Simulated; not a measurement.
**Computed properties of SrAgAs**

```
CELL_PARAMETERS angstrom
4.52900 0.00000 0.00000
-2.26450 3.92223 0.00000
0.00000 0.00000 8.29100
ATOMIC_POSITIONS crystal
Sr 0.00000 0.00000 0.00000
Sr 0.00000 0.00000 0.50000
Ag 0.33333 0.66667 0.75000
Ag 0.66667 0.33333 0.25000
As 0.33333 0.66667 0.25000
As 0.66667 0.33333 0.75000
```

Atom numbers follow the list: Sr1, Sr2, Ag3, Ag4, As5, As6.

The cell is COD entry 7209311, as deposited and not checked against the literature; nothing was relaxed.

All numbers are computed: DFT, PBE, all-electron LAPW, scalar-relativistic; DFT, PBE, PAW with the program's default frozen-core files, scalar-relativistic.

For LAPW: a Γ-centred 8×8×4 k mesh, Fermi–Dirac smearing of 0.03 eV, basis error target 1 meV/atom, no spin polarisation. PAW takes a cutoff of 420 eV at this cell. The runs share mesh, smearing and spin set-up. Values come from LAPW unless marked.

```json
{"Pressure at this cell": "1.90 GPa", "Volume per atom": "24.55 Å³"}
```

Question: Predict this quantity. Löwdin charges (with 0.82 e of the cell spilling out of the atomic basis, so their sizes and signs hang on that basis).

Answer: Sr1 1.51, Ag3 0.32, As5 -1.42 e.

Question: Give the computed value. Stress xx, yy, zz (compression positive).

Answer: 1.95, 1.95, 1.78 GPa.

Question: Give the computed value. Bader charges (from the PAW run).

Answer: Sr1 +1.39, Ag3 -0.32, As5 -1.07 e.

Question: Predict this quantity. Density of states at the Fermi level (0.2 eV bin).

Answer: 0.00 states/eV per cell.

Question: Band gap: what does the calculation give?

Answer: None at this level of theory (metallic, semimetallic, or a small gap that the functional closes).

Of two timed runs behind this (inputs of 6 atoms), the shorter needed 46 s of wall time and the longer 3.7 min, on 2 threads of Arm Neoverse V1. Launch command: `dft run input.yaml --threads 2 --pin off --max-ram 6144MiB --backend cpu --events-out ev --progress --plain --runs-dir out`. The hosts were shared, so the times are rough. The program was a development build.
